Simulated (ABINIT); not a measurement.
# Mn2B (I4/mcm) in ABINIT: reference runs

How does Mn2B come out in PBEsol? The cell is run as given.

All numbers are computed with ABINIT 10.8.3 (patched build); they aren't measurements. Logs are shortened: lines on timing, memory, paths and dates and some standing lists are left out, and cuts for length are marked. The log counts tension as positive stress, the text compression.

### Step 1. The crystal as given

Symmetry: I4/mcm, No. 140, tetragonal system. Conventional cell: a = 5.148 Å, b = 5.148 Å, c = 4.208 Å, α = 90.00°, β = 90.00°, γ = 90.00°. Mn (site symmetry m2m) has 4 B at 2.20 Å and 3 Mn at 2.37 to 2.46 Å as nearest neighbours. B (site symmetry 422) has 2 B at 2.10 Å and 8 Mn at 2.20 Å as nearest neighbours.

### Step 2. Single point, PBEsol, collinear spin, ferromagnetic start

run.abi

```
pp_dirpath "./"
pseudos "Mn.GGA_PBE-JTH.xml, B.GGA_PBE-JTH.xml"

acell 7.945341749 7.945341749 7.945341749
rprim
    -0.6122021177     0.6122021177     0.5004169603
     0.6122021177    -0.6122021177     0.5004169603
     0.6122021177     0.6122021177    -0.5004169603
ntypat 2
znucl 25 5
natom 6
typat 1 1 1 1 2 2
xcart
     1.5857145446     3.2784405002     3.9759837662
     3.2784405002    -1.5857145446     3.9759837662
     3.2784405002     1.5857145446     0.0000000000
     1.5857145446     6.4498695894     0.0000000000
     0.0000000000     0.0000000000     5.9639756493
     0.0000000000     0.0000000000     1.9879918831

ecut 26.0
pawecutdg 48.0
pawxcdev 0

kptopt 1
ngkpt 8 8 8
nshiftk 1
shiftk 0.0 0.0 0.0

ixc -116133

nband 44
occopt 3
tsmear 0.00183747

nsppol 2
spinat
     0.0000000000     0.0000000000     4.0000000000
     0.0000000000     0.0000000000     4.0000000000
     0.0000000000     0.0000000000     4.0000000000
     0.0000000000     0.0000000000     4.0000000000
     0.0000000000     0.0000000000     0.0000000000
     0.0000000000     0.0000000000     0.0000000000

nstep 100
tolvrs 1.0e-9

iomode 3
prtwf 0
prtden 0
prteig 0
prtebands 0
enunit 2
```

Potentials or basis: JTH PAW PBE v2.0.

On the command line:

```sh
> mpirun --bind-to none -np 4 abinit run.abi > log 2>&1
```

run.abo:

```text
.Version 10.8.3 of ABINIT
 Symmetries : space group I4/m c m (#140); Bravais tI (body-center tetrag.)
================================================================================
 Values of the parameters that define the memory need of the present run
     intxc =       0    ionmov =       0      iscf =      17    lmnmax =      18
     lnmax =       6     mgfft =      40  mpssoang =       3    mqgrid =    3001
     natom =       6  nloc_mem =       2    nspden =       2   nspinor =       1
    nsppol =       2      nsym =      16    n1xccc =       1    ntypat =       2
    occopt =       3   xclevel =       2
       mpw =        2420          nfft =       64000          nkpt =          59
Pmy_natom=         2
 PAW method is used; the additional fine FFT grid is defined by:
   mgfftf=        50    nfftf =    125000
================================================================================
================================================================================

--------------------------------------------------------------------------------
------------- Echo of variables that govern the present computation ------------
--------------------------------------------------------------------------------
 -outvars: echo values of preprocessed input variables --------
            acell      7.9453417490E+00  7.9453417490E+00  7.9453417490E+00 Bohr
              amu      5.49380500E+01  1.08110000E+01
             ecut      2.60000000E+01 Hartree
           enunit           2
                       outvar_i_n : Printing only first  50 k-points.
              ixc     -116133
                       outvar_i_n : Printing only first  50 k-points.
         kptrlatt        8    0    0      0    8    0      0    0    8
          kptrlen      6.35627340E+01
            natom           6
            nband          44
            ngfft          40      40      40
          ngfftdg          50      50      50
             nkpt          59
           nspden           2
           nsppol           2
            nstep         100
             nsym          16
           ntypat           2
                       prtocc : prtvol=0, do not print more k-points.
                       1.000000  1.000000  1.000000  1.000000  1.000000  1.000000
                       1.000000  1.000000  1.000000  1.000000  1.000000  1.000000
                       1.000000  1.000000  1.000000  1.000000  1.000000  1.000000
                       1.000000  1.000000  1.000000  1.000000  1.000000  1.000000
                       1.000000  1.000000  1.000000  1.000000  1.000000  1.000000
                       1.000000  1.000000  1.000000  0.000000  0.000000  0.000000
                       0.000000  0.000000  0.000000  0.000000  0.000000  0.000000
                       0.000000  0.000000
                       1.000000  1.000000  1.000000  1.000000  1.000000  1.000000
                       1.000000  1.000000  1.000000  1.000000  1.000000  1.000000
                       1.000000  1.000000  1.000000  1.000000  1.000000  1.000000
                       1.000000  1.000000  1.000000  1.000000  1.000000  1.000000
                       1.000000  1.000000  1.000000  1.000000  1.000000  1.000000
                       1.000000  1.000000  1.000000  0.000000  0.000000  0.000000
                       0.000000  0.000000  0.000000  0.000000  0.000000  0.000000
                       0.000000  0.000000
                       1.000000  1.000000  1.000000  1.000000  1.000000  1.000000
[... 368 lines left out ...]
                       1.000000  1.000000  1.000000  1.000000  1.000000  1.000000
                       1.000000  1.000000  1.000000  1.000000  1.000000  1.000000
                       1.000000  1.000000  1.000000  1.000000  1.000000  1.000000
                       1.000000  1.000000  1.000000  1.000000  1.000000  1.000000
                       1.000000  1.000000  1.000000  0.000000  0.000000  0.000000
                       0.000000  0.000000  0.000000  0.000000  0.000000  0.000000
                       0.000000  0.000000
                       1.000000  1.000000  1.000000  1.000000  1.000000  1.000000
                       1.000000  1.000000  1.000000  1.000000  1.000000  1.000000
                       1.000000  1.000000  1.000000  1.000000  1.000000  1.000000
                       1.000000  1.000000  1.000000  1.000000  1.000000  1.000000
                       1.000000  1.000000  1.000000  1.000000  1.000000  1.000000
                       1.000000  1.000000  1.000000  0.000000  0.000000  0.000000
                       0.000000  0.000000  0.000000  0.000000  0.000000  0.000000
[... 239 lines left out ...]
 kpt#   1, nband= 44, wtk=  0.00195, kpt=  0.0000  0.0000  0.0000 (reduced coord)
  -2.53939   -2.53675   -2.53438   -2.53438   -1.39999   -1.39783   -1.39687   -1.39687
  -1.39647   -1.39647   -1.39403   -1.39148   -1.38943   -1.38405   -1.38405   -1.38291
  -0.06353    0.14845    0.19930    0.21069    0.21938    0.21938    0.25392    0.25797
   0.25797    0.26537    0.26537    0.28153    0.33004    0.33897    0.34110    0.35320
   0.35320    0.37398    0.38803    0.38803    0.40988    0.44362    0.47515    0.47515
   0.52625    0.52625    0.55529    0.56271
      occupation numbers for kpt#   1
   1.00000    1.00000    1.00000    1.00000    1.00000    1.00000    1.00000    1.00000
   1.00000    1.00000    1.00000    1.00000    1.00000    1.00000    1.00000    1.00000
   1.00000    1.00000    1.00000    1.00000    1.00000    1.00000    1.00000    1.00000
   1.00000    1.00000    1.00000    1.00000    1.00000    1.00000    1.00000    0.99998
   0.99998    0.41747    0.00034    0.00034    0.00000    0.00000    0.00000    0.00000
   0.00000    0.00000    0.00000    0.00000
 prteigrs : prtvol=0 or 1, do not print more k-points.

 Eigenvalues (hartree) for nkpt=  59  k points, SPIN DOWN:
 kpt#   1, nband= 44, wtk=  0.00195, kpt=  0.0000  0.0000  0.0000 (reduced coord)
  -2.53939   -2.53675   -2.53438   -2.53438   -1.39999   -1.39783   -1.39688   -1.39688
  -1.39647   -1.39647   -1.39403   -1.39148   -1.38943   -1.38405   -1.38405   -1.38291
  -0.06353    0.14845    0.19931    0.21069    0.21938    0.21938    0.25392    0.25797
   0.25797    0.26537    0.26537    0.28153    0.33004    0.33896    0.34110    0.35320
   0.35320    0.37398    0.38803    0.38803    0.40988    0.44362    0.47515    0.47515
   0.52625    0.52625    0.55529    0.56271
      occupation numbers for kpt#   1
   1.00000    1.00000    1.00000    1.00000    1.00000    1.00000    1.00000    1.00000
   1.00000    1.00000    1.00000    1.00000    1.00000    1.00000    1.00000    1.00000
   1.00000    1.00000    1.00000    1.00000    1.00000    1.00000    1.00000    1.00000
   1.00000    1.00000    1.00000    1.00000    1.00000    1.00000    1.00000    0.99998
   0.99998    0.41753    0.00034    0.00034    0.00000    0.00000    0.00000    0.00000
   0.00000    0.00000    0.00000    0.00000
 prteigrs : prtvol=0 or 1, do not print more k-points.

 Fermi (or HOMO) energy (eV) =  10.15985   Average Vxc (eV)= -13.25124
 Eigenvalues (   eV  ) for nkpt=  59  k points, SPIN UP:
 kpt#   1, nband= 44, wtk=  0.00195, kpt=  0.0000  0.0000  0.0000 (reduced coord)
 -69.10020  -69.02856  -68.96387  -68.96387  -38.09577  -38.03686  -38.01090  -38.01090
 -37.99980  -37.99980  -37.93348  -37.86418  -37.80830  -37.66201  -37.66201  -37.63087
  -1.72886    4.03966    5.42336    5.73329    5.96958    5.96958    6.90964    7.01974
   7.01974    7.22108    7.22108    7.66079    8.98073    9.22371    9.28177    9.61101
   9.61101   10.17651   10.55877   10.55877   11.15343   12.07140   12.92962   12.92962
  14.31997   14.31997   15.11021   15.31216
 prteigrs : prtvol=0 or 1, do not print more k-points.

 Eigenvalues (   eV  ) for nkpt=  59  k points, SPIN DOWN:
 kpt#   1, nband= 44, wtk=  0.00195, kpt=  0.0000  0.0000  0.0000 (reduced coord)
 -69.10021  -69.02857  -68.96388  -68.96388  -38.09578  -38.03687  -38.01091  -38.01091
 -37.99981  -37.99981  -37.93349  -37.86420  -37.80831  -37.66201  -37.66201  -37.63088
  -1.72885    4.03966    5.42337    5.73328    5.96958    5.96958    6.90963    7.01973
   7.01973    7.22107    7.22107    7.66078    8.98072    9.22370    9.28176    9.61100
   9.61100   10.17650   10.55877   10.55877   11.15342   12.07139   12.92961   12.92961
  14.31997   14.31997   15.11021   15.31216
 prteigrs : prtvol=0 or 1, do not print more k-points.

--- !EnergyTerms
iteration_state     : {dtset: 1, }
comment             : Components of total free energy in Hartree
kinetic             :  5.47092974892981E+01
hartree             :  8.41941523807526E+01
xc                  : -1.74232090556513E+01
Ewald energy        : -3.04268947734828E+02
psp_core            :  2.24079615643668E+01
local_psp           : -2.31342505109764E+02
PAW spherical_terms : -3.30612811471525E+01
internal            : -4.24784531612978E+02
'-kT*entropy'       : -1.88594626797080E-03
total_energy        : -4.24786417559246E+02
total_energy_eV     : -1.15590272802512E+04
...

--- !EnergyTermsDC
iteration_state     : {dtset: 1, }
comment             : '"Double-counting" decomposition of free energy'
band_energy         : -4.52452906565438E+01
Ewald energy        : -3.04268947734828E+02
psp_core            :  2.24079615643668E+01
xc_dc               : -7.89521853844652E+01
PAW spherical_terms : -1.87260679268323E+01
internal            : -4.24784530138302E+02
'-kT*entropy'       : -1.88594626797080E-03
total_energy_dc     : -4.24786416084570E+02
total_energy_dc_eV  : -1.15590272401232E+04
...

--- !EnergyTermsWithPAWCore
iteration_state     : {dtset: 1, }
comment             : 'Components of total free energy, including PAW core contributions'
Total energy        : -4.67968991728933E+03
Total energy DC     : -4.67968991581466E+03
Total energy (eV)   : -1.27340849850783E+05
Total energy DC (eV): -1.27340849810655E+05
...

 Cartesian components of stress tensor (hartree/bohr^3)
  sigma(1 1)=  8.22384324E-04  sigma(3 2)=  0.00000000E+00
  sigma(2 2)=  8.22384324E-04  sigma(3 1)=  0.00000000E+00
  sigma(3 3)=  7.71375365E-04  sigma(2 1)=  0.00000000E+00

-Cartesian components of stress tensor (GPa)         [Pressure= -2.3695E+01 GPa]
- sigma(1 1)=  2.41953821E+01  sigma(3 2)=  0.00000000E+00
- sigma(2 2)=  2.41953821E+01  sigma(3 1)=  0.00000000E+00
- sigma(3 3)=  2.26946468E+01  sigma(2 1)=  0.00000000E+00

== END DATASET(S) ==============================================================
================================================================================

 -outvars: echo values of variables after computation  --------
            acell      7.9453417490E+00  7.9453417490E+00  7.9453417490E+00 Bohr
           etotal     -4.2478641608E+02
            fcart     -3.5743578572E-03  3.5743578572E-03  6.2292767827E-19
                       3.5743578572E-03  3.5743578572E-03 -1.8185529215E-19
                       3.5743578572E-03 -3.5743578572E-03 -1.9087910819E-20
                      -3.5743578572E-03 -3.5743578572E-03 -1.5322335813E-19
                      -2.7029734112E-31 -1.4456028966E-19 -1.3438055858E-19
                       5.4059468225E-32 -1.4456028967E-19 -1.3438055858E-19
            rprim     -6.1220211770E-01  6.1220211770E-01  5.0041696030E-01
                       6.1220211770E-01 -6.1220211770E-01  5.0041696030E-01
                       6.1220211770E-01  6.1220211770E-01 -5.0041696030E-01
           strten      8.2238432376E-04  8.2238432376E-04  7.7137536476E-04
                       0.0000000000E+00  0.0000000000E+00  0.0000000000E+00
           xangst      8.3912399946E-01  1.7348759988E+00  2.1039999987E+00
                       1.7348759988E+00 -8.3912399935E-01  2.1039999987E+00
                       1.7348759988E+00  8.3912399946E-01 -1.0034924093E-10
                       8.3912399946E-01  3.4131239976E+00 -1.0034981324E-10
                       5.6087029882E-11  5.6087391789E-11  3.1559999980E+00
                       5.6087269595E-11  5.6087152075E-11  1.0519999993E+00
             xred      8.3699999999E-01  6.6299999999E-01  5.0000000002E-01
                       3.3699999999E-01  8.3699999999E-01  1.7400000002E-01
                       1.6299999999E-01  3.3699999999E-01  5.0000000002E-01
                       6.6299999999E-01  1.6299999999E-01  8.2600000002E-01
                       7.4999999999E-01  7.4999999999E-01  2.1789903215E-11
                       2.4999999999E-01  2.4999999999E-01  2.1789903215E-11
 Calculation completed.
```

Run time: 8.6 min. Hardware: 4 MPI ranks of Arm Neoverse N1, shared host; peak memory 0.88 GiB.

What came out:

```yaml
Free_energy: -11559.0272 eV
Pressure: -23.7 GPa
Largest_force: 0.260 eV/Å
Band_gap_on_the_k_mesh: none (metal or under the smearing width)
Net_moment: 0.00 μB per cell
Valence_electrons_inside_the_program's_atomic_spheres: Mn 13.37; B 1.75
```

Forces on the atoms (eV/Å):
```
Mn  -0.184  0.184  0.000
Mn   0.184  0.184  0.000
Mn   0.184 -0.184  0.000
Mn  -0.184 -0.184  0.000
B    0.000  0.000  0.000
B    0.000  0.000  0.000
```

Stress tensor (GPa, compression positive):
```
-24.20   0.00   0.00
  0.00 -24.20   0.00
  0.00   0.00 -22.69
```

Levels at points of the mesh, in eV from the Fermi level:
Spin up:
```tsv
k point	band 29	band 30	band 31	band 32	band 33	band 34	band 35	band 36	band 37	band 38
(0.00, 0.00, 0.00)	-1.18	-0.94	-0.88	-0.55	-0.55	0.02	0.40	0.40	0.99	1.91
(0.50, 0.00, 0.00)	-1.72	-1.72	-0.53	-0.53	0.29	0.29	0.46	0.46	0.70	0.70
(0.50, 0.50, 0.00)	-1.19	-1.12	-0.94	-0.48	-0.42	-0.13	0.53	0.76	1.09	1.14
(0.50, 0.50, 0.50)	-1.69	-1.69	-1.08	-0.83	-0.38	-0.38	0.40	0.86	0.86	0.98
```
Spin down:
```
           k point  band 30  band 31  band 32  band 33  band 34  band 35  band 36  band 37
(0.00, 0.00, 0.00)    -0.94    -0.88    -0.55    -0.55     0.02     0.40     0.40     0.99
(0.50, 0.00, 0.00)    -1.72    -0.53    -0.53     0.29     0.29     0.46     0.46     0.70
(0.50, 0.50, 0.00)    -1.12    -0.94    -0.48    -0.42    -0.13     0.53     0.76     1.09
(0.50, 0.50, 0.50)    -1.69    -1.08    -0.83    -0.38    -0.38     0.40     0.86     0.86
```

Caveat: the starting moments collapsed, and a magnetic state may lie lower; so large a pressure means that the cell lies far from this level's equilibrium, or that cutoff or potentials fall short; the potentials were made for another functional, which shifts forces and pressure.
